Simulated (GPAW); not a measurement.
# ZnSe (Stilleite) (F-43m) in GPAW: a series of runs

Aim: see how the results for ZnSe (Stilleite) move with the level of theory and the settings. Levels: BLYP+D3(BJ), BLYP+D4, PBE. Tasks: relaxation of cell and atoms, single point.

All numbers are computed with GPAW 26.7.0; they aren't measurements. Logs are shortened: lines on timing, memory, paths and dates and some standing lists are left out, and cuts for length are marked. The log counts tension as positive stress, the text compression.

**Measured values to compare with.**

“Alloy Disordering Effects on the Thermal Conductivity and Energy Gap Temperature Dependence of Cd1−xZnxSe Ternary Crystals Grown by the Bridgman Method”, 2023, pmc:10253836 reports, for a bulk crystal of ZnSe at 300 K: band gap 2.695 ± 0.003 eV (an exciton energy, a little under the gap).

How close the calculation comes is told below.

**1. Starting point**

The structure is cubic, space group F-43m (No. 216). Conventional cell: a = 5.668 Å, b = 5.668 Å, c = 5.668 Å, α = 90.00°, β = 90.00°, γ = 90.00°. Se (site symmetry -43m) has 4 Zn at 2.45 Å as nearest neighbours. Zn (site symmetry -43m) is surrounded by 4 Se at 2.45 Å.

**2. Relaxation of cell and atoms, BLYP+D3(BJ)**

Input file run.py:

```python
from ase.calculators.mixing import SumCalculator
from ase.filters import FrechetCellFilter
from ase.io import read, write
from ase.optimize import LBFGS
from dftd3.ase import DFTD3
from gpaw import GPAW, PW, setup_paths

setup_paths.insert(0, '.')

atoms = read('ZnSe.xyz')

calc = GPAW(mode=PW(600),
            xc='BLYP',
            kpts={'size': (8, 8, 8), 'gamma': True},
            occupations={'name': 'fermi-dirac', 'width': 0.05},
            nbands=18,
            convergence={'density': 1e-05, 'forces': 0.0001},
            eigensolver='davidson',
            maxiter=150,
            txt='gpaw.txt')
atoms.calc = SumCalculator([calc, DFTD3(method='blyp', damping='d3bj')])
opt = LBFGS(FrechetCellFilter(atoms), trajectory='relax.traj', logfile='-')
done = opt.run(fmax=0.05, steps=100)
calc.write('gs.gpw')
write('result.traj', atoms)
print('Converged:', done)
print('Cell:', atoms.cell.cellpar().round(4))
print('Volume:', round(atoms.get_volume(), 4))
print(atoms.get_scaled_positions().round(5))
```

Input file ZnSe.xyz:

```xyz
2
Lattice="0.0000000000 2.8338000000 2.8338000000 2.8338000000 0.0000000000 2.8338000000 2.8338000000 2.8338000000 0.0000000000" Properties=species:S:1:pos:R:3 pbc="T T T"
Se     4.2507000000      4.2507000000      4.2507000000
Zn     0.0000000000      0.0000000000      0.0000000000
```

Potentials or basis: PAW data sets generated in the run's folder for this functional, pw.

Run with:

```sh
$ gpaw-setup -f BLYP Se Zn
$ OMP_NUM_THREADS=1 python run.py
```

gpaw.txt:

```text
__  _  _
 | _ |_)|_||  |
 |__||  | ||/\| - 26.7.0

Input parameters:
  mode=PW(ecut=600.0),
  convergence={'density': 1e-05, 'forces': 0.0001},
  eigensolver=Davidson(niter=2),
  kpts=MonkhorstPack(size=(8, 8, 8), gamma=True),
  maxiter=150,
  nbands=18,
  occupations=Occupations(name='fermi-dirac', width=0.05),
  xc=XC(name='BLYP')

Diagonalizing LCAO Hamiltonian
Converting LCAO to pw mode

                    Se

       Zn

Atoms  # Å, Bohr magnetons
|   | symbol |        x |        y |        z |    initial magnetic moments |
|---|--------|----------|----------|----------|-----------------------------|
| 0 |     Se | 4.250700 | 4.250700 | 4.250700 | ( 0.0000,  0.0000,  0.0000) |
| 1 |     Zn | 0.000000 | 0.000000 | 0.000000 | ( 0.0000,  0.0000,  0.0000) |

Unit cell  # Å
| periodic |        x |        y |        z |  lengths |    angles |
|----------|----------|----------|----------|----------|-----------|
|      yes | 0.000000 | 2.833800 | 2.833800 | 4.007598 | 60.000000 |
|      yes | 2.833800 | 0.000000 | 2.833800 | 4.007598 | 60.000000 |
|      yes | 2.833800 | 2.833800 | 0.000000 | 4.007598 | 60.000000 |

Number of symmetries: 24
Symmetry operations  # r_c * U_cc + t_c -> r_c
|    | kind |            matrix            |
|----|------|------------------------------|
|  0 |  E   |  1, 0, 0,  0, 1, 0,  0, 0, 1 |
|  1 |  σ   |  1, 0, 0,  0, 0, 1,  0, 1, 0 |
|  2 |  σ   |  1, 0,-1,  0, 1,-1,  0, 0,-1 |
|  3 |  C3  |  1, 0,-1,  0, 0,-1,  0, 1,-1 |
|  4 |  C3  |  1,-1, 0,  0,-1, 1,  0,-1, 0 |
|  5 |  σ   |  1,-1, 0,  0,-1, 0,  0,-1, 1 |
|  6 |  σ   |  0, 1, 0,  1, 0, 0,  0, 0, 1 |
|  7 |  C3  |  0, 1, 0,  0, 0, 1,  1, 0, 0 |
|  8 |  C2  |  0, 1,-1,  1, 0,-1,  0, 0,-1 |
|  9 |  S4  |  0, 1,-1,  0, 0,-1,  1, 0,-1 |
| 10 |  C3  |  0, 0, 1,  1, 0, 0,  0, 1, 0 |
| 11 |  σ   |  0, 0, 1,  0, 1, 0,  1, 0, 0 |
| 12 |  S4  |  0, 0,-1,  1, 0,-1,  0, 1,-1 |
| 13 |  C3  |  0, 0,-1,  0, 1,-1,  1, 0,-1 |
[... 136 lines left out ...]
convergence criteria:
- Maximum integral of absolute [dens]ity change: 1e-05 electrons / valence electron
- Maximum change in the atomic [forces] across last 2 cycles: 0.0001 eV/Ang OR
Maximum error relative to the maximum force is below inf
- Maximum [total energy] change in last 3 cyles: 0.0005 eV / valence electron
- Maximum integral of absolute [eigenst]ate change: 4e-08 eV^2 / valence electron
maximum number of iterations: 150

SCF iterations
|iter     | |      energy | eigst |  dens |force |
|---------|-|-------------|-------|-------|------|
|iter:   1| |   -5.232714 | -0.29 |       |      |
|iter:   2| |   -5.181021 | -1.47 | -1.21 |      |
|iter:   3| |   -4.985464 | -1.45 | -1.25 |      |
|iter:   4| |   -4.969818 | -2.22 | -1.80 |      |
|iter:   5| |   -4.965067 | -3.03 | -2.14 |      |
|iter:   6| |   -4.965290c| -4.03 | -2.56 |      |
|iter:   7| |   -4.965291c| -5.75 | -3.55 |      |
|iter:   8| |   -4.965294c| -6.12 | -3.90 |      |
|iter:   9| |   -4.965293c| -7.09 | -4.46 |      |
|iter:  10| |   -4.965293c| -8.24c| -5.28c|      |
|iter:  11| |   -4.965293c| -9.63c| -5.74c|-16.42c|
[... 46 lines left out ...]
Stress tensor  # eV/Ang^3
|         x |         y |         z |
|-----------|-----------|-----------|
| -0.031662 |  0.000000 |  0.000000 |
|  0.000000 | -0.031662 | -0.000000 |
|  0.000000 | -0.000000 | -0.031662 |

Forces  # eV/Ang
|        x |        y |        z |
|----------|----------|----------|
| -0.00000 | -0.00000 | -0.00000 |  # Se   0
|  0.00000 | -0.00000 |  0.00000 |  # Zn   1

Interpolating wave functions to new cell

                    Se

       Zn

Atoms  # Å, Bohr magnetons
|   | symbol |         x |         y |         z |    initial magnetic moments |
|---|--------|-----------|-----------|-----------|-----------------------------|
| 0 |     Se |  4.247347 |  4.247347 |  4.247347 | ( 0.0000,  0.0000,  0.0000) |
| 1 |     Zn | -0.000000 | -0.000000 | -0.000000 | ( 0.0000,  0.0000,  0.0000) |

Unit cell  # Å
| periodic |        x |        y |         z |  lengths |    angles |
|----------|----------|----------|-----------|----------|-----------|
|      yes | 0.000000 | 2.831565 |  2.831565 | 4.004437 | 60.000000 |
|      yes | 2.831565 | 0.000000 |  2.831565 | 4.004437 | 60.000000 |
|      yes | 2.831565 | 2.831565 | -0.000000 | 4.004437 | 60.000000 |

Number of symmetries: 24
Symmetry operations  # r_c * U_cc + t_c -> r_c
|    | kind |            matrix            |
|----|------|------------------------------|
|  0 |  E   |  1, 0, 0,  0, 1, 0,  0, 0, 1 |
|  1 |  σ   |  1, 0, 0,  0, 0, 1,  0, 1, 0 |
|  2 |  σ   |  1, 0,-1,  0, 1,-1,  0, 0,-1 |
|  3 |  C3  |  1, 0,-1,  0, 0,-1,  0, 1,-1 |
|  4 |  C3  |  1,-1, 0,  0,-1, 1,  0,-1, 0 |
|  5 |  σ   |  1,-1, 0,  0,-1, 0,  0,-1, 1 |
|  6 |  σ   |  0, 1, 0,  1, 0, 0,  0, 0, 1 |
|  7 |  C3  |  0, 1, 0,  0, 0, 1,  1, 0, 0 |
|  8 |  C2  |  0, 1,-1,  1, 0,-1,  0, 0,-1 |
|  9 |  S4  |  0, 1,-1,  0, 0,-1,  1, 0,-1 |
| 10 |  C3  |  0, 0, 1,  1, 0, 0,  0, 1, 0 |
| 11 |  σ   |  0, 0, 1,  0, 1, 0,  1, 0, 0 |
| 12 |  S4  |  0, 0,-1,  1, 0,-1,  0, 1,-1 |
| 13 |  C3  |  0, 0,-1,  0, 1,-1,  1, 0,-1 |
[... 136 lines left out ...]
convergence criteria:
- Maximum integral of absolute [dens]ity change: 1e-05 electrons / valence electron
- Maximum change in the atomic [forces] across last 2 cycles: 0.0001 eV/Ang OR
Maximum error relative to the maximum force is below inf
- Maximum [total energy] change in last 3 cyles: 0.0005 eV / valence electron
- Maximum integral of absolute [eigenst]ate change: 4e-08 eV^2 / valence electron
maximum number of iterations: 150

SCF iterations
|iter     | |      energy | eigst |  dens |force |
|---------|-|-------------|-------|-------|------|
|iter:   1| |   -4.962025 |       |       |      |
|iter:   2| |   -4.961995 | -5.09 | -2.89 |      |
|iter:   3| |   -4.961971c| -4.32 | -2.92 |      |
|iter:   4| |   -4.961833c| -4.54 | -3.19 |      |
|iter:   5| |   -4.961823c| -6.02 | -3.61 |      |
|iter:   6| |   -4.961822c| -6.37 | -4.02 |      |
|iter:   7| |   -4.961822c| -7.68c| -4.64 |      |
|iter:   8| |   -4.961822c| -8.62c| -5.22c|      |
|iter:   9| |   -4.961822c| -9.50c| -5.75c|-16.01c|

Converged in 9 steps
Energy contributions relative to reference atoms: (reference = -114986.655317)

Energy contributions:
  Kinetic:          20.450934
  Coulomb:         -17.739953
  Zero:             -0.001095
  External:          0.000000
  Xc:               -7.671708
  Entropy:          -0.000000
  Spinorbit:         0.000000
  ----------------------------
  Free energy:      -4.961822
  Extrapolated:     -4.961822
[... 31 lines left out ...]
Stress tensor  # eV/Ang^3
|         x |         y |         z |
|-----------|-----------|-----------|
| -0.032716 | -0.000000 | -0.000000 |
| -0.000000 | -0.032716 | -0.000000 |
| -0.000000 | -0.000000 | -0.032716 |

Forces  # eV/Ang
|       x |        y |        z |
|---------|----------|----------|
| 0.00000 | -0.00000 | -0.00000 |  # Se   0
| 0.00000 |  0.00000 |  0.00000 |  # Zn   1

Interpolating wave functions to new cell

                    Se

       Zn

Atoms  # Å, Bohr magnetons
|   | symbol |        x |        y |        z |    initial magnetic moments |
|---|--------|----------|----------|----------|-----------------------------|
| 0 |     Se | 4.232726 | 4.232726 | 4.232726 | ( 0.0000,  0.0000,  0.0000) |
| 1 |     Zn | 0.000000 | 0.000000 | 0.000000 | ( 0.0000,  0.0000,  0.0000) |

Unit cell  # Å
| periodic |         x |         y |        z |  lengths |    angles |
|----------|-----------|-----------|----------|----------|-----------|
|      yes | -0.000000 |  2.821817 | 2.821817 | 3.990652 | 60.000000 |
|      yes |  2.821817 | -0.000000 | 2.821817 | 3.990652 | 60.000000 |
|      yes |  2.821817 |  2.821817 | 0.000000 | 3.990652 | 60.000000 |

Number of symmetries: 24
Symmetry operations  # r_c * U_cc + t_c -> r_c
|    | kind |            matrix            |
|----|------|------------------------------|
|  0 |  E   |  1, 0, 0,  0, 1, 0,  0, 0, 1 |
|  1 |  σ   |  1, 0, 0,  0, 0, 1,  0, 1, 0 |
|  2 |  σ   |  1, 0,-1,  0, 1,-1,  0, 0,-1 |
|  3 |  C3  |  1, 0,-1,  0, 0,-1,  0, 1,-1 |
|  4 |  C3  |  1,-1, 0,  0,-1, 1,  0,-1, 0 |
|  5 |  σ   |  1,-1, 0,  0,-1, 0,  0,-1, 1 |
|  6 |  σ   |  0, 1, 0,  1, 0, 0,  0, 0, 1 |
|  7 |  C3  |  0, 1, 0,  0, 0, 1,  1, 0, 0 |
|  8 |  C2  |  0, 1,-1,  1, 0,-1,  0, 0,-1 |
|  9 |  S4  |  0, 1,-1,  0, 0,-1,  1, 0,-1 |
| 10 |  C3  |  0, 0, 1,  1, 0, 0,  0, 1, 0 |
| 11 |  σ   |  0, 0, 1,  0, 1, 0,  1, 0, 0 |
| 12 |  S4  |  0, 0,-1,  1, 0,-1,  0, 1,-1 |
| 13 |  C3  |  0, 0,-1,  0, 1,-1,  1, 0,-1 |
[... 136 lines left out ...]
convergence criteria:
- Maximum integral of absolute [dens]ity change: 1e-05 electrons / valence electron
- Maximum change in the atomic [forces] across last 2 cycles: 0.0001 eV/Ang OR
Maximum error relative to the maximum force is below inf
- Maximum [total energy] change in last 3 cyles: 0.0005 eV / valence electron
- Maximum integral of absolute [eigenst]ate change: 4e-08 eV^2 / valence electron
maximum number of iterations: 150

SCF iterations
|iter     | |      energy | eigst |  dens |force |
|---------|-|-------------|-------|-------|------|
|iter:   1| |   -4.949282 |       |       |      |
|iter:   2| |   -4.948707 | -3.80 | -2.25 |      |
|iter:   3| |   -4.948347c| -3.03 | -2.28 |      |
|iter:   4| |   -4.945607c| -3.25 | -2.55 |      |
|iter:   5| |   -4.945417c| -4.70 | -2.97 |      |
|iter:   6| |   -4.945405c| -5.05 | -3.37 |      |
|iter:   7| |   -4.945402c| -6.40 | -4.00 |      |
|iter:   8| |   -4.945402c| -7.32 | -4.58 |      |
|iter:   9| |   -4.945402c| -8.21c| -5.10c|      |
|iter:  10| |   -4.945402c| -9.40c| -5.97c|-16.25c|

Converged in 10 steps
Energy contributions relative to reference atoms: (reference = -114986.655317)
[... 43 lines left out ...]
Stress tensor  # eV/Ang^3
|         x |         y |         z |
|-----------|-----------|-----------|
| -0.037447 | -0.000000 | -0.000000 |
| -0.000000 | -0.037447 |  0.000000 |
| -0.000000 |  0.000000 | -0.037447 |

Forces  # eV/Ang
|       x |        y |        z |
|---------|----------|----------|
| 0.00000 | -0.00000 | -0.00000 |  # Se   0
| 0.00000 |  0.00000 |  0.00000 |  # Zn   1

# Writing to gs.gpw (mode='')
```

It took 36 s on 1 thread of Arm Neoverse V2, shared host; peak memory 0.21 GiB.

What came out:

```
Free energy                            : -6.3985 eV
Relaxed volume                         : 22.47 Å³/atom
Relaxed cell                           : a = 3.991 Å, b = 3.991 Å, c = 3.991 Å, α = 60.00°, β = 60.00°, γ = 60.00°
Space group after relaxing (to 0.05 Å) : F-43m (No. 216)
Energy gained by relaxing              : 0.7 meV/atom
Ionic steps                            : 3
Pressure after relaxing                : 0.0 GPa
Band gap on the k mesh                 : 1.30 eV, direct
Dispersion energy per atom             : -0.727 eV
```

The path:
```tsv
step	energy change (eV)	largest force (eV/Å)	pressure (GPa)	volume (Å³)
1	0.0000	0.0000	-0.78	45.51
2	-0.0005	0.0000	-0.63	45.41
3	-0.0014	0.0000	0.01	44.94
```

Final structure:
```
Se Zn
1.0
     0.00000    2.82182    2.82182
     2.82182    0.00000    2.82182
     2.82182    2.82182    0.00000
Se Zn
1 1
Direct
  0.75000 0.75000 0.75000
  0.00000 0.00000 0.00000
```

Levels at points of the mesh, in eV from the valence-band top:
```csv
k point,band 6,band 7,band 8,band 9,band 10,band 11,band 12,band 13
"(0.00, 0.00, 0.00)",-6.26,0.00,0.00,0.00,1.30,5.86,5.86,5.86
"(0.50, 0.50, 0.00)",-6.08,-4.81,-2.20,-2.20,3.12,3.50,10.88,11.32
"(0.50, 0.50, 0.50)",-6.10,-5.26,-0.88,-0.88,2.56,6.47,6.47,8.78
```

Caveat: the real-space grid changes only in steps as the cell moves.

**3. Relaxation of cell and atoms, BLYP+D4**

Edit run.py of step 2 so:

```diff
@@ -3,4 +3,4 @@
 from ase.io import read, write
-from ase.optimize import LBFGS
-from dftd3.ase import DFTD3
+from ase.optimize import BFGS
+from dftd4.ase import DFTD4
 from gpaw import GPAW, PW, setup_paths
@@ -20,5 +20,5 @@
             txt='gpaw.txt')
-atoms.calc = SumCalculator([calc, DFTD3(method='blyp', damping='d3bj')])
-opt = LBFGS(FrechetCellFilter(atoms), trajectory='relax.traj', logfile='-')
-done = opt.run(fmax=0.05, steps=100)
+atoms.calc = SumCalculator([calc, DFTD4(method='blyp')])
+opt = BFGS(FrechetCellFilter(atoms), trajectory='relax.traj', logfile='-')
+done = opt.run(fmax=0.05, steps=40)
 calc.write('gs.gpw')
```

ZnSe.xyz is that of step 2.

Potentials or basis: PAW data sets generated in the run's folder for this functional, pw.

Run with:

```sh
$ gpaw-setup -f BLYP Se Zn
$ OMP_NUM_THREADS=1 python run.py
```

It took 15 s on 1 thread of Arm Neoverse V2, shared host; peak memory 0.16 GiB.

It converged, with:

- Free energy: -6.1660 eV
- Pressure after relaxing: 0.2 GPa
- Band gap on the k mesh: 1.25 eV, direct
- Dispersion energy per atom: -0.600 eV

Final structure:
```
Se Zn
1.0
     0.00000    2.83380    2.83380
     2.83380    0.00000    2.83380
     2.83380    2.83380    0.00000
Se Zn
1 1
Direct
  0.75000 0.75000 0.75000
  0.00000 0.00000 0.00000
```

Levels at points of the mesh, in eV from the valence-band top:
```csv
k point,band 7,band 8,band 9,band 10,band 11,band 12
"(0.00, 0.00, 0.00)",0.00,0.00,0.00,1.25,5.86,5.86
"(0.50, 0.50, 0.00)",-4.76,-2.15,-2.15,3.15,3.50,10.79
"(0.50, 0.50, 0.50)",-5.18,-0.86,-0.86,2.53,6.47,6.47
```

Caveat: the relaxation stopped at its first step, so nothing moved; the real-space grid changes only in steps as the cell moves.

[end of part 1 of 2]
